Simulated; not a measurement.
Li₂CO₃: field gradients at two levels of theory

Cell: a structure deposited in the COD, ions relaxed with PBE at fixed cell.

Space group C2/c (No. 15); a = 8.3900, b = 5.0000, c = 6.2100 Å, β = 114.50°.

```csv
site,Wyckoff,site symmetry,x,y,z
Li,8f,1,0.6973,0.9483,0.8360
C,4e,2,0.5000,0.5658,0.2500
O7,8f,1,0.1468,0.9352,0.3133
O11,4e,2,0.5000,0.8220,0.2500
```

One atom of each set is listed; the run and its k-mesh use a cell of 12 atoms with edges of 4.88, 4.88, 6.21 Å.

First run. All values are calculated (DFT, PBE, plane waves and PAW, scalar-relativistic, 420 eV cutoff, Γ-centred 5×5×4 k-points, Fermi–Dirac smearing 0.02 eV), not measured.

```tsv
site	V_zz (10²¹ V/m²)	η
Li	0.081	0.88
C	2.63	0.14
O7	12.54	0.88
O11	-11.91	0.98
```

Second run. The same atoms and settings, except that the functional is r2SCAN and the cutoff is 500 eV.

Task: Given the first result, estimate the second.

Result: 

| site | V_zz | η | change of V_zz |
| --- | --- | --- | --- |
| Li | 0.075 | 0.93 | -0.01 |
| C | 3.13 | 0.13 | +0.50 |
| O7 | 12.98 | 0.87 | +0.44 |
| O11 | -12.38 | 0.98 | -0.47 |

The largest change of V_zz is on C, from 2.63 to 3.13. In per cent, |V_zz| changes by +19 on C, +3 to +4 on O (all sites that start above 0.5).

With these PAW files V_zz is typically within 2 to 3 % of all-electron values, but misses above 10 % occur on Li.
For the second run: The largest force is 0.5 eV/Å, so the atoms aren't at the calculated equilibrium and relaxing them would move these values.

Run times: of two timed runs behind this (inputs of 12 atoms), the shorter took 28 s of wall time and the longer 31 s, on one thread of Arm Neoverse V2. Launch command: `dft run input.yaml --threads 1 --pin off --max-ram 2560MiB --backend cpu --events-out ev --progress --plain --runs-dir out`. The hosts were shared, so the times are rough. The program was a development build.
